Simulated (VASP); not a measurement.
# Si2N2O (Cmc2_1) in VASP: notebook

One crystal, Si2N2O, is run at these levels: PBEsol; tasks: relaxation of cell and atoms.

Program: VASP 6.6.1. These are calculated values, not measurements. Logs are shortened: lines on timing, memory, paths and dates and some standing lists are left out, and cuts for length are marked.

## (1) Starting point

Symmetry: Cmc2_1, No. 36, orthorhombic system. The conventional cell has a = 8.890 Å, b = 5.504 Å, c = 4.859 Å, α = 90.00°, β = 90.00°, γ = 90.00°. Si (site symmetry 1) is surrounded by 1 O at 1.62 Å and 3 N at 1.72 to 1.73 Å. N (site symmetry 1) is surrounded by 3 Si at 1.72 to 1.73 Å. O (site symmetry m) is surrounded by 2 Si at 1.62 Å.

The cell comes from a database or a generator and needn't be the stable form of this composition.

## (2) Relaxation of cell and atoms, PBEsol

Contents of INCAR:

```
SYSTEM = Si2N2O
PREC     = Accurate       ! precision mode
ENCUT    = 600            ! plane-wave cutoff, eV
EDIFF    = 1E-6           ! SCF threshold, eV
ISMEAR   = 0              ! smearing method
SIGMA    = 0.02           ! smearing width, eV
LREAL    = .False.        ! projectors in reciprocal space
LASPH    = .True.         ! aspherical terms in the spheres
NELM     = 120            ! most SCF steps
ALGO     = Normal         ! electronic algorithm
ISIF     = 3              ! what is computed and relaxed
LWAVE    = .False.        ! write WAVECAR
LCHARG   = .False.        ! write CHGCAR
GGA      = PS             ! functional
IBRION   = 2              ! ionic algorithm
NSW      = 80             ! ionic steps
EDIFFG   = -0.005         ! ionic threshold
KPAR     = 4
```

Contents of KPOINTS:

```
Automatic mesh
0
Gamma
  7 7 6
  0 0 0
```

Contents of POSCAR:

```
Si2N2O
1.0
    4.4448572000     -2.7520554000      0.0000000000
    4.4448572000      2.7520554000      0.0000000000
    0.0000000000      0.0000000000      4.8586145000
Si N O
4 4 2
Direct
    0.0266830900      0.3275866500      0.2706999400
    0.9733169100      0.6724133500      0.7706999400
    0.3275866500      0.0266830900      0.7706999400
    0.6724133500      0.9733169100      0.2706999400
    0.0956375800      0.3428833800      0.6150161600
    0.9043624200      0.6571166200      0.1150161600
    0.3428833800      0.0956375800      0.1150161600
    0.6571166200      0.9043624200      0.6150161600
    0.7912793000      0.2087207000      0.2212888100
    0.2087207000      0.7912793000      0.7212888100
```

Potentials or basis: VASP PAW PBE potentials, release 64 (Si, N, O).

Started as:

```sh
$ cat potpaw_PBE.64/Si/POTCAR potpaw_PBE.64/N/POTCAR potpaw_PBE.64/O/POTCAR > POTCAR
$ mpirun -np 4 vasp_std > vasp.out
```

OUTCAR:

```text
SYSTEM = Si2N2O
   PREC = Accurate
   ENCUT = 600
   EDIFF = 1E-6
   ISMEAR = 0
   LREAL = .False.
   LASPH = .True.
   NELM = 120
   ISIF = 3
   GGA = PS
   IBRION = 2
   NSW = 80
   EDIFFG = -0.005

 ion  position               nearest neighbor table
   1  0.027  0.328  0.271-   9 1.62   5 1.72   6 1.72   7 1.73   3 2.94   3 2.94   2 2.96   2 2.96
                             4 3.04   4 3.04
   2  0.973  0.672  0.771-  10 1.62   6 1.72   5 1.72   8 1.73   4 2.94   4 2.94   1 2.96   1 2.96
                             3 3.04   3 3.04
   3  0.328  0.027  0.771-  10 1.62   7 1.72   8 1.72   5 1.73   1 2.94   1 2.94   4 2.96   4 2.96
                             2 3.04   2 3.04
   4  0.672  0.973  0.271-   9 1.62   8 1.72   7 1.72   6 1.73   2 2.94   2 2.94   3 2.96   3 2.96
                             1 3.04   1 3.04
   5  0.096  0.343  0.615-   1 1.72   2 1.72   3 1.73
   6  0.904  0.657  0.115-   2 1.72   1 1.72   4 1.73
   7  0.343  0.096  0.115-   3 1.72   4 1.72   1 1.73
   8  0.657  0.904  0.615-   4 1.72   3 1.72   2 1.73
   9  0.791  0.209  0.221-   1 1.62   4 1.62
  10  0.209  0.791  0.721-   2 1.62   3 1.62

  LATTYP: Found a base centered orthorhombic cell.
 ALAT       =     5.5041108000
 B/A-ratio  =     1.6151045506
 C/A-ratio  =     0.8827246901

  Lattice vectors:

 A1 = (  -4.4448572000,  -2.7520554000,   0.0000000000)
 A2 = (   4.4448572000,  -2.7520554000,   0.0000000000)
 A3 = (   0.0000000000,   0.0000000000,   4.8586145000)

Analysis of symmetry for initial positions (statically):
=====================================================================
 Subroutine PRICEL returns:
 Original cell was already a primitive cell.

 Routine SETGRP: Setting up the symmetry group for a
 base centered orthorhombic supercell.

 Subroutine GETGRP returns: Found  4 space group operations
 (whereof  2 operations were pure point group operations)
 out of a pool of  8 trial point group operations.

The static configuration has the point symmetry C_1h.
 The point group associated with its full space group is C_2v.

Analysis of symmetry for dynamics (positions and initial velocities):
=====================================================================
 Subroutine PRICEL returns:
 Original cell was already a primitive cell.

 Routine SETGRP: Setting up the symmetry group for a
 base centered orthorhombic supercell.

 Subroutine GETGRP returns: Found  4 space group operations
 (whereof  2 operations were pure point group operations)
 out of a pool of  8 trial point group operations.

The dynamic configuration has the point symmetry C_1h.
 The point group associated with its full space group is C_2v.

 Subroutine INISYM returns: Found  4 space group operations
 (whereof  2 operations are pure point group operations),
 and found     1 'primitive' translations

----------------------------------------------------------------------------------------

                                     Primitive cell

  volume of cell :     118.8659

  direct lattice vectors                    reciprocal lattice vectors
     4.444857200 -2.752055400  0.000000000     0.112489553 -0.181682389  0.000000000
     4.444857200  2.752055400  0.000000000     0.112489553  0.181682389  0.000000000
     0.000000000  0.000000000  4.858614500     0.000000000  0.000000000  0.205819993

  length of vectors
     5.227864234  5.227864234  4.858614500     0.213687599  0.213687599  0.205819993

  position of ions in fractional coordinates (direct lattice)
     0.026683090  0.327586650  0.270699940
     0.973316910  0.672413350  0.770699940
     0.327586650  0.026683090  0.770699940
     0.672413350  0.973316910  0.270699940
     0.095637580  0.342883380  0.615016160
     0.904362420  0.657116620  0.115016160
     0.342883380  0.095637580  0.115016160
     0.657116620  0.904362420  0.615016160
     0.791279300  0.208720700  0.221288810
     0.208720700  0.791279300  0.721288810

  ion indices of the primitive-cell ions
   primitive index   ion index
                 1           1
                 2           2
                 3           3
                 4           4
                 5           5
                 6           6
                 7           7
                 8           8
                 9           9
                10          10

----------------------------------------------------------------------------------------

 KPOINTS: Automatic mesh

Automatic generation of k-mesh.
 Grid dimensions read from file:
 generate k-points for:    7    7    6

 Generating k-lattice:

  Cartesian coordinates                     Fractional coordinates (reciprocal lattice)
     0.016069936 -0.025954627  0.000000000     0.142857143 -0.000000000  0.000000000
     0.016069936  0.025954627  0.000000000    -0.000000000  0.142857143  0.000000000
     0.000000000  0.000000000  0.034303332     0.000000000  0.000000000  0.166666667

  Length of vectors
     0.030526800  0.030526800  0.034303332

  Shift w.r.t. Gamma in fractional coordinates (k-lattice)
     0.000000000  0.000000000  0.000000000

 Subroutine IBZKPT returns following result:
 ===========================================

 Found     64 irreducible k-points:

 Following reciprocal coordinates:
            Coordinates               Weight
  0.000000  0.000000  0.000000      1.000000
  0.142857 -0.000000  0.000000      4.000000
  0.285714 -0.000000  0.000000      4.000000
  0.428571 -0.000000  0.000000      4.000000
  0.142857  0.142857  0.000000      2.000000
  0.285714  0.142857  0.000000      4.000000
[... 16 lines left out ...]
  0.428571  0.142857  0.166667      8.000000
 -0.428571  0.142857  0.166667      8.000000
 [... further k-points ...]
   k-points           NKPTS =     64   k-points in BZ     NKDIM =     64   number of bands    NBANDS=     30
   number of dos      NEDOS =    301   number of ions     NIONS =     10
   total plane-waves  NPLWV =  70560
   dimension x,y,z NGX =    42 NGY =   42 NGZ =   40
   dimension x,y,z NGXF=    84 NGYF=   84 NGZF=   80
   ions per type =               4   4   2
   NGX,Y,Z   is equivalent  to a cutoff of  13.36, 13.36, 13.69 a.u.
   NGXF,Y,Z  is equivalent  to a cutoff of  26.71, 26.71, 27.37 a.u.
 SYSTEM =  Si2N2O
   PREC   = accura    normal or accurate (medium, high low for compatibility)
   ISTART =      0    job   : 0-new  1-cont  2-samecut
   ICHARG =      2    charge: 1-file 2-atom 10-const
   ISPIN  =      1    spin polarized calculation?
   LNONCOLLINEAR =      F non collinear calculations
   LSORBIT =      F    spin-orbit coupling
   LASPH  =      T    aspherical Exc in radial PAW
   ENCUT  =  600.0 eV  44.10 Ry    6.64 a.u.  10.44 10.44  9.70*2*pi/ulx,y,z
   NELM   =    120;   NELMIN=  2; NELMDL= -5     # of ELM steps
   EDIFF  = 0.1E-05   stopping-criterion for ELM
   LREAL  =      F    real-space projection
   EDIFFG = -.5E-02   stopping-criterion for IOM
   NSW    =     80    number of steps for IOM
   IBRION =      2    ionic relax: 0-MD 1-quasi-New 2-CG
   NFREE  =      1    steps in history (QN), initial steepest desc. (CG)
   ISIF   =      3    stress and relaxation
   ISYM   =      2    0-nonsym 1-usesym 2-fastsym
   POTIM  = 0.5000    time-step for ionic-motion
   TEBEG  =    0.0;   TEEND  =   0.0 temperature during run
   PSTRESS=    0.0 pullay stress
   NELECT =      48.0000    total number of electrons
   NUPDOWN=      -1.0000    fix difference up-down
   EMIN   =  10.00;   EMAX   =-10.00  energy-range for DOS
   EFERMI =   0.00;   METHOD = LEGACY
   ISMEAR =     0;   SIGMA  =   0.02  broadening in eV -4-tet -1-fermi 0-gaus
   EFERMI_NEDOS =   21; number of points for ismear=-14 and -15
   IALGO  =     38    algorithm
   IMIX   =      4    mixing-type and parameters
     AMIX     =   0.40;   BMIX     =  1.00
     AMIX_MAG =   1.60;   BMIX_MAG =  1.00
  volume/ion in A,a.u.               =      11.89        80.21
  Fermi-wavevector in a.u.,A,eV,Ry     =   1.210048  2.286660 19.921886  1.464217
  Thomas-Fermi vector in A             =   2.345607
   LORBIT       =      0    0 simple, 1 ext, 2 COOP (PROOUT), +10 PAW based schemes
   GGA     = PS    functional components
   LHFCALC =     F    Hartree Fock is set to
   AEXX    =    0.0000 exact exchange contribution
   IVDW    =     0    specifies the selected vdW correction
   LEPSILON=     F    determine dielectric tensor
   LRPA    =     F    only Hartree local field effects (RPA)
 conjugate gradient relaxation of ions
 non-spin polarized calculation
 Gauss-broadening in eV      SIGMA  =   0.02
  energy-cutoff  :      600.00
  volume of cell :      118.87
 maximum number of plane-waves:      3989
 NGX is ok and might be reduce to    42
   NGX = 21   NGY = 21   NGZ = 19

--------------------------------------- Ionic step        1  -------------------------------------------

 number of electron      47.9999998 magnetization

 Free energy of the ion-electron system (eV)
  ---------------------------------------------------
  ext. energy  EPLUGINS =         0.00000000
  ---------------------------------------------------
  free energy    TOTEN  =       -85.09765717 eV

  energy without entropy =      -85.09765717  energy(sigma->0) =      -85.09765717

------------------------ aborting loop because EDIFF is reached ----------------------------------------

  FORCE on cell =-STRESS in cart. coord.  units (eV):
  Direction    XX          YY          ZZ          XY          YZ          ZX
  --------------------------------------------------------------------------------------
  -------------------------------------------------------------------------------------
  Total        2.1840796      1.6361848      1.4756352      0.0000000      0.0000000      0.0000000
  in kB       29.4389031     22.0539062     19.8898806      0.0000000      0.0000000      0.0000000
  external PRESSURE =      23.7942300 kB  Pullay stress =       0.0000000 kB
[... 113 lines left out ...]
  FREE ENERGIE OF THE ION-ELECTRON SYSTEM (eV)
  ---------------------------------------------------
  free  energy   TOTEN  =       -85.1075123461 eV

  energy  without entropy=      -85.1075123461  energy(sigma->0) =      -85.10751235

[... ionic steps 4 to 15 ...]

--------------------------------------- Ionic step       16  -------------------------------------------

 number of electron      48.0000002 magnetization

------------------------ aborting loop because EDIFF is reached ----------------------------------------

  FORCE on cell =-STRESS in cart. coord.  units (eV):
  Direction    XX          YY          ZZ          XY          YZ          ZX
  --------------------------------------------------------------------------------------
  -------------------------------------------------------------------------------------
  Total        0.0246154     -0.0142729      0.0215867      0.0000000      0.0000000      0.0000000
  in kB        0.3287750     -0.1906354      0.2883223      0.0000000      0.0000000      0.0000000
  external PRESSURE =       0.1421539 kB  Pullay stress =       0.0000000 kB
[... 73 lines left out ...]
  energy  without entropy=      -85.1084911188  energy(sigma->0) =      -85.10849112

--------------------------------------- Ionic step       18  -------------------------------------------

 number of electron      48.0000001 magnetization

 Free energy of the ion-electron system (eV)
  ---------------------------------------------------
  ext. energy  EPLUGINS =         0.00000000
  ---------------------------------------------------
  free energy    TOTEN  =       -85.10850489 eV

  energy without entropy =      -85.10850489  energy(sigma->0) =      -85.10850489

 E-fermi :   3.9877     XC(G=0):  -9.9389

 val. band max:        3.8851939110   @ k =   0.0000   0.0000   0.0000
 cond. band min:       8.8252430844   @ k =   0.0000   0.0000   0.0000
 fundamental gap:      4.9400491733
 Fermi energy:         3.9877358174

 k-point     1 :       0.0000    0.0000    0.0000
  band No.  band energies     occupation
      1     -15.3962      2.00000
      2     -14.8904      2.00000
      3     -12.2820      2.00000
      4     -10.5575      2.00000
      5     -10.3815      2.00000
      6     -10.2995      2.00000
[... 781 lines left out ...]
     29      11.9056      0.00000
     30      12.2728      0.00000

 [... further k-points ...]
[... 5 lines left out ...]
  --------------------------------------------------------------------------------------
  -------------------------------------------------------------------------------------
  Total        0.0027431     -0.0480432     -0.0239520      0.0000000      0.0000000      0.0000000
  in kB        0.0366362     -0.6416558     -0.3198991      0.0000000      0.0000000      0.0000000
  external PRESSURE =      -0.3083062 kB  Pullay stress =       0.0000000 kB
[... 25 lines left out ...]
  FREE ENERGIE OF THE ION-ELECTRON SYSTEM (eV)
  ---------------------------------------------------
  free  energy   TOTEN  =       -85.1085048880 eV

  energy  without entropy=      -85.1085048880  energy(sigma->0) =      -85.10850489

 reached required accuracy - stopping structural energy minimisation
```

Run time: 8.2 min. Hardware: 4 MPI ranks of Intel Xeon Platinum 8488C (Sapphire Rapids), shared host; peak memory 0.41 GiB.

What came out:

```yaml
Free_energy: -85.1085 eV
Relaxed_volume: 12.00 Å³/atom
Relaxed_cell: a = 5.249 Å, b = 5.249 Å, c = 4.867 Å, α = 90.00°, β = 90.00°, γ = 63.48°
Space_group_after_relaxing_to_0.05_Å: Cmc2_1 (No. 36)
Energy_gained_by_relaxing: 1.1 meV/atom
Ionic_steps: 18
Pressure_after_relaxing: 0.0 GPa
Largest_force_after_relaxing: 0.004 eV/Å
Band_gap_on_the_k_mesh: 4.94 eV, direct
```

Forces on the atoms (eV/Å):
```
Si   0.002  0.004  0.001
Si  -0.002 -0.004  0.001
Si   0.002 -0.004  0.001
Si  -0.002  0.004  0.001
N    0.000  0.000 -0.002
N    0.000  0.000 -0.002
N    0.000  0.000 -0.002
N    0.000  0.000 -0.002
O    0.000  0.003  0.001
O    0.000 -0.003  0.001
```

The path:
```csv
step,energy change (eV),largest force (eV/Å),pressure (GPa),volume (Å³)
1,0.0000,0.1450,2.38,118.87
2,0.0116,0.3017,-3.21,121.93
3,-0.0099,0.0914,0.05,120.09
4,-0.0095,0.1249,-0.20,120.27
5,-0.0102,0.0321,-0.06,120.16
6,-0.0104,0.0263,-0.01,120.13
7,-0.0104,0.0230,0.01,120.11
8,-0.0105,0.0152,0.00,120.09
9,-0.0105,0.0196,0.00,120.09
10,-0.0106,0.0176,-0.02,120.09
11,-0.0106,0.0182,-0.05,120.08
12,-0.0107,0.0127,-0.03,120.05
13,-0.0107,0.0153,-0.01,120.03
14,-0.0107,0.0136,0.01,120.00
15,-0.0108,0.0123,0.08,119.93
16,-0.0108,0.0078,0.01,119.95
17,-0.0108,0.0061,-0.04,119.97
18,-0.0108,0.0045,-0.03,119.96
```

Final structure:
```
CELL_PARAMETERS angstrom
4.46371 -2.76106 0.00000
4.46371 2.76106 0.00000
0.00000 0.00000 4.86674
ATOMIC_POSITIONS crystal
Si 0.02622 0.32741 0.27100
Si 0.97378 0.67259 0.77100
Si 0.32741 0.02622 0.77100
Si 0.67259 0.97378 0.27100
N 0.09467 0.34257 0.61601
N 0.90533 0.65743 0.11601
N 0.34257 0.09467 0.11601
N 0.65743 0.90533 0.61601
O 0.78941 0.21059 0.21869
O 0.21059 0.78941 0.71869
```

Caveat: the PAW data sets were made with another functional, which shifts forces and pressure a little; an odd mesh through Γ misses points on the zone boundary, where band edges often lie.

(Continued in part 2 of 2.)
